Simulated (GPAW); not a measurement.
Runs of GPAW 26.7.0 on GaP. It takes space group F-43m (No. 216, cubic). The conventional cell has a = 5.451 Å, b = 5.451 Å, c = 5.451 Å, α = 90.00°, β = 90.00°, γ = 90.00°. Around Ga (site symmetry -43m) lie 4 P at 2.36 Å. P (site symmetry -43m) is surrounded by 4 Ga at 2.36 Å. 

```csv
task,level,potentials or basis,cell,eigensolver,gap on the mesh (eV),pressure (GPa),relaxed volume (Å³/atom)
relaxation of the atoms,PBE,"GPAW PAW data sets (gpaw-data 1.2.1), pw",atoms relaxed from: strain = -0.01,-,1.56,-,-
relaxation of cell and atoms,PBEsol,"PAW data sets generated in the run's folder for this functional, pw",relaxed,-,1.56,0.0,20.58
relaxation of cell and atoms,BLYP,"PAW data sets generated in the run's folder for this functional, pw",relaxed,davidson,0.98,0.1,22.25
relaxation of cell and atoms,r2SCAN,"GPAW PAW data sets (gpaw-data 1.2.1), pw",relaxed,-,1.96,0.0,(a)
relaxation of cell and atoms,LDA,"the program's PAW data sets (release 1.2.1) made for this functional, pw",relaxed,-,1.50,0.0,(b)
```

Alike in all rows: no spin polarisation; k mesh 8 × 8 × 8; cutoff (eV) 600; smearing fermi-dirac 0.05 eV.

Problem. Estimate the missing entries.

Solution. (a) 20.55; (b) 20.07.

Caveats: the data sets keep Ga 3d, Li 1s and Be 1s frozen, and some such compounds lay over 1.5 % in volume off other programs; the real-space grid changes only in steps as the cell moves; the density grid can change from cell to cell, which puts small steps into energies and stress (some runs); the relaxation stopped at its first step, so nothing moved (some runs); the PAW data sets were made with another functional, which shifts forces and pressure a little (some runs).

A k mesh can miss the band edges, and the runs leave out spin-orbit coupling on Ga.

Wall-clock times with 2 atoms in the input: PBE relaxation, 20 s; LDA cell relaxation, 26 s; PBEsol cell relaxation, 31 s; BLYP cell relaxation, 40 s; r2SCAN cell relaxation, 2.8 min. They ran on one thread of Arm Neoverse V1. The times give a sense of scale, and aren't a controlled comparison. The hosts were shared with other jobs, which can slow a run.
